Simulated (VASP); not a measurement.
# TiSi under changes of volume

One of the cells (14.978 Å³/atom); the others are scaled copies at fixed shape and fractional positions:

```xyz
2
Lattice="3.8241 0.0000 0.0000 0.0000 1.8187 2.1537 0.0000 -1.8187 2.1537" Properties=species:S:1:pos:R:3 pbc="T T T"
Ti    0.0000    0.0000    0.1931
Si    1.9121    0.0000    2.3977
```

The cell comes from a database or a generator and needn't be the stable form of this composition.

| Quantity | Value |
| --- | --- |
| Program | VASP 6.6.1 |
| Functional | PBEsol |
| Potentials or basis | VASP PAW PBE potentials, release 64 (Ti_sv, Si) |
| Cutoff | 520 eV |
| k mesh | 7 × 10 × 10 |
| Occupations | fermi-dirac, width 0.05 eV |
| Spin | no spin polarisation |

```tsv
volume (Å³/atom)	energy over the lowest point (meV/atom)	pressure (GPa)	largest force (eV/Å)
13.803	?	?	?
14.097	0.00	1.3	0.054
14.391	0.31	-1.7	0.048
14.978	16.20	-6.9	0.036
15.272	30.79	-9.1	0.030
15.566	49.24	-11.0	0.024
```

Question: What does the run at 13.803 Å³/atom give?

Answer: Energy over the lowest point 5.48 meV/atom; pressure 4.6 GPa; largest force 0.060 eV/Å.

Worked out: A Birch-Murnaghan fit of order 3 (a polynomial in V^(-2/3)) to the other rows has its minimum at 14.23 Å³/atom with B0 = V·E''(V) = 148 GPa and B' = 4.1 at fixed shape and positions, which overstates the stiffness. It gives 5.55 meV/atom at 13.803 Å³/atom, against the run's 5.48, and -dE/dV = 4.7 GPa, against 4.6.

Energies are extrapolated to zero smearing.

Caveats: the PAW data sets were made with another functional, which shifts forces and pressure a little.

Time and hardware: 6 timed runs behind this (PBEsol equation of state; inputs of 2 atoms) took 22 to 30 s of wall time each (median 26 s), on one MPI rank of Intel Xeon Platinum 8488C (Sapphire Rapids). Launch command: `mpirun -np 1 vasp_std > vasp.out`. The hosts were shared with other jobs, which can slow a run.
